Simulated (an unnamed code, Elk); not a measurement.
Fe (Im-3m): spiral energies by the generalised Bloch theorem

The geometry is a structure as deposited in COD (the entry's cell lengths or inner coordinates differ somewhat from later room-temperature determinations), held fixed and not relaxed.

Functional, mesh and filling: LDA, 12×12×12 k mesh, Fermi–Dirac smearing of 0.05 eV. PAW means the unnamed code on its default frozen-core files; LAPW is all-electron LAPW in the unnamed code; Elk is version 11.2.3 with local patches, all-electron APW+lo. Site moments are integrated in spheres about the atoms, whose radii differ between the methods.

The first input and its command:

```yaml
crystal:
  lattice:
    - [-1.443, 1.443, 1.443]
    - [1.443, -1.443, 1.443]
    - [1.443, 1.443, -1.443]
  atoms:
    - { symbol: Fe, position: [0.0, 0.0, 0.0], spin: 2.3, spin_axis: [1.0, 0.0, 0.0] }
magnetization:
  noncollinear: true
  spin_spiral: { q: [0.0, 0.0, 0.0] }
kpoints:
  mp_grid: { grid: [12, 12, 12] }
scf:
  occupations: { method: fermi_dirac, width: 0.05 }
  lower_state_search: "off"
hamiltonian:
  xc: lda
  pseudopotentials: { kind: paw }
output:
  eigenvalues: false
```

Command: `dft run input.yaml --threads 2 --pin off --max-ram 5120MiB --backend cpu --events-out ev --progress --plain --runs-dir out`

The input for «spiral at 0.333 of the way from Γ to H» by LAPW differs from it in these lines, output keys apart:

```diff
-  spin_spiral: { q: [0.0, 0.0, 0.0] }
+  spin_spiral: { q: [0.1666666667, -0.1666666667, 0.1666666667] }
-  pseudopotentials: { kind: paw }
+  pseudopotentials: { kind: all_electron, lapw: { basis_error: 0.0005 } }
```

Flat spirals without spin–orbit coupling: moments start in the xy plane and turn about z by q·R from cell to cell, and their directions inside a cell are free. q runs from Γ to H = (0.500, -0.500, 0.500) in reciprocal cell vectors. Energies count from each method's run at q = 0. Each q is a vector of the k mesh, and the mesh is shifted by q/2 where needed, so that both spin components are sampled on the same points as at q = 0.

| fraction of Γ–H | q (1/Å) | ΔF PAW (meV/cell) | ΔF LAPW (meV/cell) | ΔF Elk (meV/cell) | largest moment, PAW (μB) |
| --- | --- | --- | --- | --- | --- |
| 0.000 | 0.000 | 0.0 | 0.0 | 0.0 | ? |
| 0.167 | 0.363 | ? | – | – | 2.26 |
| 0.333 | 0.726 | +64.9 | +64.5 | +64.5 | 2.28 |
| 0.500 | 1.089 | +158.1 | +157.3 | – | 2.19 |
| 0.667 | 1.451 | +270.4 | – | – | 2.03 |
| 0.833 | 1.814 | +367.3 | – | – | 1.78 |
| 1.000 | 2.177 | +409.6 | – | – | 1.59 |

**Question.** What belongs in the row "0.000", column "largest moment, PAW (μB)"?

**Answer.** 2.31.

**Question.** Fill in "ΔF PAW (meV/cell)" for the row "0.167".

**Answer.** +19.7.

q = 0 is the lowest point of the line, so the state at q = 0 is stable against these spirals.

Elk makes no search for lower states. The PAW files were made with PBE; the program remakes their cores once for the run's functional and then keeps them frozen. The unnamed-code runs typed with the search for lower states off end where their start leads. The magnetic state is the one that this cell and start allow. It needn't be the compound's measured order, which may need a larger cell or be absent. Left out because it ended on other moments than the unnamed-code runs: Elk, spiral at 0.833 of the way from Γ to H.

Wall-clock times: unnamed code (10 runs), 3.6 to 74 s each. They ran on 2 threads of Arm Neoverse V2. The times give a sense of scale. The hosts were shared with other jobs. The unnamed code was a development build.
